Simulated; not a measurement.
# CSO (Cm): reference runs

Reference runs on CSO: the cell as given.

Everything below comes from runs of the program. Logs are shortened: lines on timing, memory, paths and dates and some standing lists are left out, and cuts for length are marked.

### 1 The structure

Symmetry: Cm, No. 8, monoclinic system. The conventional cell has a = 5.201 Å, b = 7.256 Å, c = 4.245 Å, α = 90.00°, β = 102.67°, γ = 90.00°. S (site symmetry m) has 1 C at 1.56 Å as nearest neighbours. O (site symmetry m) has 1 C at 1.18 Å as nearest neighbours. C (site symmetry m) has 1 O at 1.18 Å as nearest neighbours.

The cell comes from a database or a generator and needn't be the stable form of this composition.

### 2 Single point, PBEsol

input.yaml reads:

```yaml
crystal:
  lattice:
    - [2.600716, -3.627861, 0.0]
    - [2.600716, 3.627861, 0.0]
    - [-0.93099, 0.0, 4.141623]
  atoms:
    - { symbol: S, position: [0.311682, 0.311682, 0.998505] }
    - { symbol: O, position: [0.783742, 0.783742, 0.436429] }
    - { symbol: C, position: [0.580387, 0.580387, 0.248345] }
kpoints:
  mp_grid: { grid: [7, 7, 7] }
scf:
  occupations: { method: fermi_dirac, width: 0.05 }
hamiltonian:
  xc: pbesol
  pseudopotentials: { kind: all_electron, lapw: { basis_error: 0.001 } }
output:
  forces: true
  stress: true
  eigenvalues: true
  populations: true
```

Potentials or basis: all-electron LAPW, scalar-relativistic.

Run with:

```console
$ dft run input.yaml --threads 2 --pin off --max-ram 8192MiB --backend cpu --events-out ev --progress --plain --runs-dir out
```

What it wrote:

```text
Warning: RAYON_NUM_THREADS=2 ignored (pool sized by the plan → 2); use --threads N
S: projections on atomic orbitals take those of the free atom 1s2 2s2 2p6 3s2 3p4, of charge +0.00 (hamiltonian.pseudopotentials.projection_atoms)
O: projections on atomic orbitals take those of the free atom 1s2 2s2 2p4, of charge +0.00 (hamiltonian.pseudopotentials.projection_atoms)
C: projections on atomic orbitals take those of the free atom 1s2 2s2 2p2, of charge +0.00 (hamiltonian.pseudopotentials.projection_atoms)
LAPW: plane waves up to 14.999 Å⁻¹, error target 1.0e-3 eV per atom; small_component_spin mean_spin; C in spheres of 0.560 Å, 6 of its electrons in bands, Dirac shells []; O in spheres of 0.617 Å, 8 of its electrons in bands, Dirac shells []; S in spheres of 0.690 Å, 14 of its electrons in bands, Dirac shells [] (how accurate: hamiltonian.pseudopotentials.lapw.basis_error, Limitations)
Engine: dft, x86_64-unknown-linux-gnu
Pseudopotentials: kind: all_electron
Pseudopotential: S, LAPW, valence charge 14, lapw/all_electron/scalar/gaussian/S, Koelling and Harmon's equation, gaussian nucleus
Pseudopotential: O, LAPW, valence charge 8, lapw/all_electron/scalar/gaussian/O, Koelling and Harmon's equation, gaussian nucleus
Pseudopotential: C, LAPW, valence charge 6, lapw/all_electron/scalar/gaussian/C, Koelling and Harmon's equation, gaussian nucleus
Functional definition: PBEsol
  exchange = pbesol_x
  correlation = pbesol_c
Crystal: 3 atoms, lattice volume = 78.153 Å³
Basis set: ecut = 857.1684035993917 eV, 4471 PW (Γ), exchange–correlation at level 2
Bands: 18, of which v1, the nominal top of the filled ones, is band 14 counted from 1 (13 counted from 0)
Symmetry: 2 space group operations
Space group: Cm (ITA 8), of the structure as read, at distance tolerance 4.3e-5 Å
k-points: 100 of 343 (time reversal used)
Non-local potential: S, projectors of the file, none
Non-local potential: O, projectors of the file, none
Non-local potential: C, projectors of the file, none
Initial density: superposition of atomic densities (chi_scale 0.1, normalization cell, long waves kept (reshape's long-wave potential 0.13 eV rms))
Initial wavefunctions: plane waves of lowest kinetic energy (no species holds an atomic orbital)
Functional: x = pbesol(κ = 0.804, μ = 0.12345679012345678), c = pbesol(β = 0.046)
iter 1 solved again at ethr=1.37e-2 eV; its pass at ethr=1.00e-1 eV (dr2=3.85e0 eV) is discarded
SCF iter   1: F=—  HF=-13919.991887 eV  |F-HF|=—  |Δ(HF+E_count)|=         —  Δρ=7.09e-2  dr2=3.93e0  ethr=1.37e-2  ⟨swp⟩=2.1  Hψ=12132  notcnv=0
preconditioner: auto → none  [insulator: Δε(μ)=4.920 eV  Ē_g=11.912 eV  σ=0.050 eV  W_gap=1.00  n_scr=12 (ndim 8)  ℏωp=15.7 eV  f_vac=0.316  D(μ)=0.00/eV (n_scr^D=0)  ε∞_Penn≈2.7]
SCF iter   2: F=—  HF=-13919.586874 eV  |F-HF|=—  |Δ(HF+E_count)|=   4.05e-1  Δρ=5.89e-2  dr2=3.23e0  ethr=1.37e-2  ⟨swp⟩=3.0  Hψ=5703  notcnv=0
iter 3 solved again at ethr=7.09e-4 eV; its pass at ethr=1.15e-2 eV (dr2=1.99e-1 eV) is discarded
SCF iter   3: F=—  HF=-13918.832160 eV  |F-HF|=—  |Δ(HF+E_count)|=   7.55e-1  Δρ=1.94e-2  dr2=1.98e-1  ethr=7.09e-4  ⟨swp⟩=2.1  Hψ=9552  notcnv=0
SCF iter   4: F=—  HF=-13918.786187 eV  |F-HF|=—  |Δ(HF+E_count)|=         —  Δρ=7.38e-3  dr2=3.34e-2  ethr=7.07e-4  ⟨swp⟩=3.0  Hψ=5330  notcnv=0
the basis was enlarged: its passes take 629.8 KiB over the memory plan, 2 of 2 planned eigensolver slots
SCF iter   5: F=—  HF=-13918.777316 eV  |F-HF|=—  |Δ(HF+E_count)|=   8.87e-3  Δρ=2.52e-3  dr2=2.27e-3  ethr=1.19e-4  ⟨swp⟩=3.0  Hψ=4794  notcnv=0
SCF iter   6: F=—  HF=-13918.776892 eV  |F-HF|=—  |Δ(HF+E_count)|=   4.24e-4  Δρ=4.51e-4  dr2=8.26e-5  ethr=8.09e-6  ⟨swp⟩=2.0  Hψ=4202  notcnv=0
SCF iter   7: F=—  HF=-13918.776903 eV  |F-HF|=—  |Δ(HF+E_count)|=   1.08e-5  Δρ=6.67e-5  dr2=2.44e-6  ethr=2.95e-7  ⟨swp⟩=3.0  Hψ=4406  notcnv=0
SCF iter   8: F=—  HF=-13918.776903 eV  |F-HF|=—  |Δ(HF+E_count)|=   2.44e-7  Δρ=2.45e-5  dr2=4.14e-7  ethr=8.73e-9  ⟨swp⟩=3.0  Hψ=4460  notcnv=0
SCF iter   9: F=-13918.776903 eV  HF=-13918.776903 eV  |F-HF|=8.99e-10  |Δ(HF+E_count)|=   9.15e-8  Δρ=3.00e-6  dr2=4.21e-9  ethr=1.48e-9  ⟨swp⟩=3.0  Hψ=4501  notcnv=0
SCF 1 converged in 9 iterations: F = -13918.776903 eV  dr2 = 4.21e-9
SCF converged after 9 iterations
Free energy (F): -13918.776903 eV
Harris-Foulkes:  -13918.776903 eV  (|F-HF|=8.99e-10)
Internal energy: -13918.776903 eV  (E = F + TS)
E sigma→0 (E₀):  -13918.776903 eV
Fermi energy:    0.796710 eV
--- Per-component energies (eV) ---
  E_band       = -2987.823135
  E_kinetic    = 13955.048724
  E_xc         = -1043.976962
  E_electrostatic = -26829.848665  (all electrons and nuclei)
  E_smearing   = -0.000000  (= −TS)
  E_closure    = 0.000000  (closes the sum)
  E_atoms      = -13898.150418  (free atoms, spherical and without spin; not in F)
  Σ components = -13918.776903   (vs F -13918.776903, Δ=0.00e0)
  Basis errors (estimates in eV, not in F): energy 6.1e-4 per atom: plane waves 5.7e-4 (3.6e-4 summed), levels above the bands 1.2e-60, relativity 1.0e-7, radial functions 4.3e-5, core shells 7.8e-10; eigenvalues (radial functions only) 3.7e-6; not estimated: angular momenta, meshes, grids; target (lapw.basis_error) 1.0e-3; muffin-tin radii C 0.560 Å, O 0.617 Å, S 0.690 Å
--- Forces (eV/Å), atoms counted from 1 ---
  atom   1  S     -0.05953927    -0.00000000    -0.05639259
  atom   2  O     -0.70552174     0.00000000    -0.60956020
  atom   3  C      0.76501625     0.00000000     0.66591111
  max |Σ_I F_I| component: 4.48e-5 eV/Å
--- Stress (GPa, compression-positive) ---
       -0.944995       0.000000      -0.995758
        0.000000      -0.138779       0.000000
       -0.995758       0.000000      -0.872377
  P = ⅓ Tr σ = -0.6521 GPa (-6.521 kbar)
--- Band table (eV; the first three rows and the last of 100) ---
  k-point 0: bands = ["-505.3872", "-266.1938", "-204.9948", "-150.1576", "-149.9910", "-149.9909", "-22.6628", "-14.9829", "-8.1258", "-5.8302", "-5.7626", "-5.6356", "-1.8462", "-1.7335", "3.2801", "3.2953", "3.9158", "6.7448"]
  k-point 1: bands = ["-505.3872", "-266.1938", "-204.9948", "-150.1576", "-149.9910", "-149.9909", "-22.6609", "-14.9809", "-8.0621", "-5.8582", "-5.8263", "-5.6947", "-1.9132", "-1.7254", "3.3368", "3.3669", "4.2658", "6.7450"]
  k-point 2: bands = ["-505.3872", "-266.1938", "-204.9948", "-150.1576", "-149.9910", "-149.9909", "-22.6568", "-14.9763", "-7.8944", "-6.1209", "-5.8175", "-5.7972", "-2.0544", "-1.7068", "3.4321", "3.6519", "5.0654", "6.7607"]
  k-point 99: bands = ["-505.3872", "-266.1938", "-204.9948", "-150.1576", "-149.9910", "-149.9909", "-22.6461", "-14.9277", "-7.7519", "-6.2510", "-6.0679", "-5.9810", "-2.1781", "-2.0880", "3.8804", "4.0404", "6.0642", "7.3722"]
--- Löwdin populations: 3 sites ---
  site symbol       q [e]
     0      S     15.8594
     1      O      8.2110
     2      C      5.7086
  spilling = 0.007366 (of n_electrons = 30.000000)
```

Run time: 1.8 min. Hardware: 2 threads of Intel Xeon Platinum 8488C (Sapphire Rapids), shared host; peak memory 5 GiB.

Results:

```
Free energy            : -13918.7769 eV
Pressure               : -0.7 GPa
Largest force          : 1.014 eV/Å
Band gap on the k mesh : 4.91 eV, indirect (least direct gap 4.98 eV)
```

Forces in eV/Å, atoms in the order of the input:
```
S   -0.060  0.000 -0.056
O   -0.706  0.000 -0.610
C    0.765  0.000  0.666
```

Caveat: an odd mesh through Γ misses points on the zone boundary, where band edges often lie; forces of over 1 eV/Å show positions far from the minimum, so gaps and moduli don't describe the material at rest.

### 3 Equation of state, PBEsol

Potentials or basis: all-electron LAPW, scalar-relativistic.

This step only gathers the single runs of the series.

Results:

| Property | Result |
| --- | --- |
| Equilibrium volume | 25.78 Å³/atom |
| Bulk modulus at fixed shape and positions | 63 GPa |
| Pressure derivative of the bulk modulus | 3.9 |

Energy against volume, from the lowest point:
| volume (Å³/atom) | energy (meV/atom) |
| --- | --- |
| 24.488 | 13.28 |
| 25.009 | 4.25 |
| 25.530 | 0.00 |
| 26.051 | 0.09 |
| 26.572 | 4.12 |
| 27.093 | 11.71 |
| 27.614 | 22.54 |

Caveat: the cell was scaled at fixed shape and fractional positions, which overstates the stiffness of a crystal with free parameters, most of all of layers and chains.
